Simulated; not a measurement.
Density of states of In₃SbTe₂ (P-3m1, a = 4.420 Å, b = 4.420 Å, c = 10.718 Å, α = 90.00°, β = 90.00°, γ = 120.00°), in states per eV and primitive cell, averaged over bins of 0.4 eV. All numbers below come from DFT PBE, scalar-relativistic, plane waves, PAW.

Plane waves to 420 eV, a k mesh through Γ of 9×9×4 on the computed 6-atom cell and Gaussian smearing (0.10 eV); no spin polarisation.

The cell is relaxed at this level. The states (both spins) are summed by tetrahedra on a 14×14×6 mesh at the self-consistent density. Energies are bin centres; the table starts no lower than −8 eV and ends at 6 eV, or lower where the solved bands end.

It is a metal at this level.

```tsv
E − E_F (eV)	total	In 5p	Te 5p	Sb 5p	In 5s
-6.35	0.85	0.02	0.27	0.14	0.41
-5.95	2.71	0.11	0.86	0.35	1.31
-5.55	3.94	0.18	1.14	0.48	1.95
-5.15	3.24	0.19	0.87	0.39	1.55
-4.75	2.37	0.30	0.67	0.29	0.86
-4.35	1.19	0.17	0.36	0.15	0.37
-3.95	2.17	0.60	0.82	0.24	0.40
-3.55	2.52	0.76	1.10	0.28	0.29
-3.15	3.02	0.90	1.41	0.38	0.24
-2.75	4.25	1.18	2.22	0.52	0.22
-2.35	4.63	1.15	2.53	0.59	0.24
-1.95	4.22	0.93	2.37	0.60	0.21
-1.55	4.56	0.87	2.43	0.80	0.32
-1.15	3.68	0.65	1.74	0.88	0.30
-0.75	3.43	0.59	1.18	1.20	0.34
-0.35	2.50	0.52	0.62	0.82	0.45
0.05	1.88	0.47	0.46	0.32	0.54
0.45	2.59	0.58	0.67	0.45	0.76
0.85	3.22	0.70	0.83	0.57	0.96
1.25	2.38	0.68	0.49	0.34	0.68
1.65	0.64	0.21	0.12	0.08	0.16
2.05	0.77	0.49	0.04	0.03	0.03
2.45	3.58	2.61	0.17	0.10	0.08
2.85	4.37	3.20	0.28	0.13	0.10
3.25	3.97	2.49	0.39	0.16	0.14
3.65	4.46	2.22	0.50	0.20	0.16
4.05	4.56	2.08	0.55	0.22	0.14
4.45	4.62	2.05	0.63	0.25	0.15
4.85	5.46	2.41	0.71	0.38	0.11
5.25	3.94	1.73	0.52	0.34	0.08
5.65	4.15	1.68	0.50	0.36	0.09
```

The columns after the total are the main Löwdin projections on the occupied valence shells of the potentials; 3 others are left out. The rest of the total lies in those, in shells that are empty in the free atom, which aren't projected, and between the atoms.

Spin-orbit coupling is left out, which matters for the bands of heavy elements.

Whether In3SbTe2 exists in this form wasn't checked.

Cost: 1 run of about 2.3 core-minutes, on Arm Neoverse V2 (shared hosts).